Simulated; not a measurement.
Crystal: LaSi3Ir.

```xyz
5
Lattice="-2.1390 2.1390 4.9150 2.1390 -2.1390 4.9150 2.1390 2.1390 -4.9150" Properties=species:S:1:pos:R:3 pbc="T T T"
Ir    0.0000    0.0000    6.4416
La    0.0000    0.0000    0.0000
Si    0.0000    0.0000    4.0421
Si    2.1390    0.0000    2.5705
Si    0.0000    2.1390    2.5705
```

| Property | Result |
| --- | --- |
| Program | unnamed code |
| Task | relaxation of cell and atoms |
| Functional | PBE |
| Potentials or basis | built-in PAW |
| Cutoff | 420 eV (not typed: the program's choice for these potentials) |
| k mesh | 9 × 9 × 9 |
| Occupations | fermi-dirac, width 0.05 eV |
| Spin | no spin polarisation |

At the start: volume 17.99 Å³/atom.

Task: Where does the relaxation end?

Result: It ends after 6 steps and the volume is 18.29 Å³/atom (+1.7 %); space group I4mm (No. 107, to 0.05 Å).

The path:
```
step  energy change (eV)  largest force (eV/Å)  volume (Å³)
   1              0.0000                0.3879        89.95
   2             -0.0128                0.1184        91.93
   3             -0.0152                0.0411        91.50
   4             -0.0154                0.0197        91.43
   5             -0.0154                0.0036        91.44
   6             -0.0157                0.0037        91.44
```

Final structure:
```xyz
5
Lattice="-2.1496 2.1496 4.9474 2.1496 -2.1496 4.9474 2.1496 2.1496 -4.9474" Properties=species:S:1:pos:R:3 pbc="T T T"
Ir    0.0000    0.0000    6.4720
La    0.0000    0.0000   -0.0127
Si    0.0000    0.0000    4.0788
Si    2.1496    0.0000    2.5948
Si    0.0000    2.1496    2.5948
```

Caveat: the plane-wave basis is chosen anew once the cell has moved, so the energies of steps on either side of that aren't comparable.

Time and hardware: the PBE cell relaxation behind this (5 atoms in its input) took 24 s of wall time on 2 threads of Intel Xeon 6975P-C (Granite Rapids), with a peak memory of 0.54 GiB. Command: `dft run input.yaml --threads 2 --pin off --max-ram 5632MiB --backend cpu --events-out ev --progress --plain --runs-dir out`. The host was shared with other jobs. The program was a development build.
